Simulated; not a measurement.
**Rb2CdI4: ⁸⁷Rb NMR of the central transition**

Cell: a computed structure from the Materials Project (it need not be an observed phase).

Space group P2_1/m (No. 11); a = 8.2156, b = 8.4103, c = 10.1595 Å, β = 108.40°.

| site | Wyckoff | site symmetry | x | y | z |
| --- | --- | --- | --- | --- | --- |
| Rb1 | 2e | m | 0.2164 | 0.2500 | 0.5523 |
| Rb3 | 2e | m | 0.2567 | 0.2500 | 0.0662 |
| Cd | 2e | m | 0.7755 | 0.2500 | 0.6998 |
| I7 | 2e | m | 0.5895 | 0.2500 | 0.4166 |
| I9 | 4f | 1 | 0.9930 | 0.0071 | 0.2390 |
| I13 | 2e | m | 0.5779 | 0.2500 | 0.8788 |

One atom of each set is listed.

Method: Kohn–Sham DFT, r2SCAN, plane waves and PAW (field gradients read without the response of the frozen cores, which leaves them typically 4 to 6 % off), scalar-relativistic, 500 eV cutoff, Γ-centred 4×4×3 k-points, Fermi–Dirac smearing 0.02 eV.

⁸⁷Rb has I = 3/2 and Q = 133.5 mb (Pyykkö 2018); at 18.8 T its Larmor frequency is ν₀ = 262.9 MHz. Only the quadrupole interaction is simulated: positions count from each site's isotropic chemical shift, and J coupling is left out, as are shift anisotropy and dipolar coupling, which fast spinning averages.

Task: What does the ⁸⁷Rb spectrum (fast magic-angle spinning) show for each site?

Result: 

| site | first shell | C_Q (MHz) | η | P_Q (MHz) | δ_QIS (ppm) | breadth (kHz) |
| --- | --- | --- | --- | --- | --- | --- |
| Rb1 | 6 I at 3.69–3.80 Å | -5.54 | 0.58 | 5.85 | -12.4 | 7.53 |
| Rb3 | 8 I at 3.71–4.40 Å | -3.41 | 0.09 | 3.42 | -4.23 | 2.45 |

δ_QIS = −(ν_Q²/30ν₀²)[I(I+1) − 3/4](1 + η²/3) × 10⁶ ppm with ν_Q = 3|C_Q|/[2I(2I−1)]; it falls as 1/B₀² in ppm, and the breadth as 1/B₀ in kHz.

Without spin–orbit coupling the gradients at and beside I can be off by some per cent, at some sites by more.

Time and hardware: the run behind this (14 atoms in its input) took 3.2 min on one thread of Intel Xeon Platinum 8375C (Ice Lake), with a peak memory of 2.6 GiB. Launch command: `dft run input.yaml --threads 1 --pin off --max-ram 3072MiB --backend cpu --events-out ev --progress --plain --runs-dir out`. The host was shared, so the time is rough. The program was a development build.
